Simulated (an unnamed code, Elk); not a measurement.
**What spin–orbit coupling does to the bands of Li2Se**

```
CELL_PARAMETERS angstrom
0.00000 3.00250 3.00250
3.00250 0.00000 3.00250
3.00250 3.00250 0.00000
ATOMIC_POSITIONS crystal
Li 0.25000 0.25000 0.25000
Li 0.75000 0.75000 0.75000
Se 0.00000 0.00000 0.00000
```

Atom numbers follow the list: Li1, Li2, Se3.

The cell is COD entry 1011373, as deposited and not checked against the literature; nothing was relaxed.

All numbers are computed: DFT, PBE, all-electron APW+lo, Dirac cores, scalar-relativistic bands (Elk 11.2.3 with local patches); DFT, PBE, all-electron APW+lo, Dirac cores, scalar-relativistic bands with second-variational spin-orbit coupling (Elk 11.2.3 with local patches).

Settings: a Γ-centred 8×8×8 k mesh, Fermi–Dirac smearing of 0.0136 eV, R·Kmax = 8 on the mean sphere radius, lmax = 10, no spin polarisation; the unnamed code's LAPW agrees with Elk's plain run of this crystal within 0.15 eV in the gap (where the two part, Elk's levels and gaps are left out).

Levels between -6 and 4 eV, each run counted from its own valence-band top. Scalar levels are listed once for both spins; with the coupling every spinor state is counted. Levels near the edges of the range can cross them.

(1) At Γ (0.000, 0.000, 0.000) the scalar-relativistic levels are 0.00 (×3), 3.39. What are they with spin–orbit coupling?

(2) At X (0.500, 0.000, 0.500) the scalar-relativistic levels are -2.27, -1.43 (×2), 2.99. What are they with spin–orbit coupling?

(3) At L (0.500, 0.500, 0.500) the scalar-relativistic levels are -2.89, -0.52 (×2). What are they with spin–orbit coupling?

(4) Without the coupling the gap is 2.99 eV, indirect from Γ to X (0.5, 0, 0.5). And with it?

## Answers

(1) -0.38 (×2), 0.00 (×4), 3.26 (×2).

(2) -2.42 (×2), -1.63 (×2), -1.47 (×2), 2.86 (×2).

(3) -3.03 (×2), -0.76 (×2), -0.54 (×2).

(4) 2.86 eV, indirect from Γ to X (0.5, 0, 0.5).

Wall times with 3 atoms in the input: unnamed code, 9.6 s, on one thread (processor not recorded). The unnamed code was a development build.
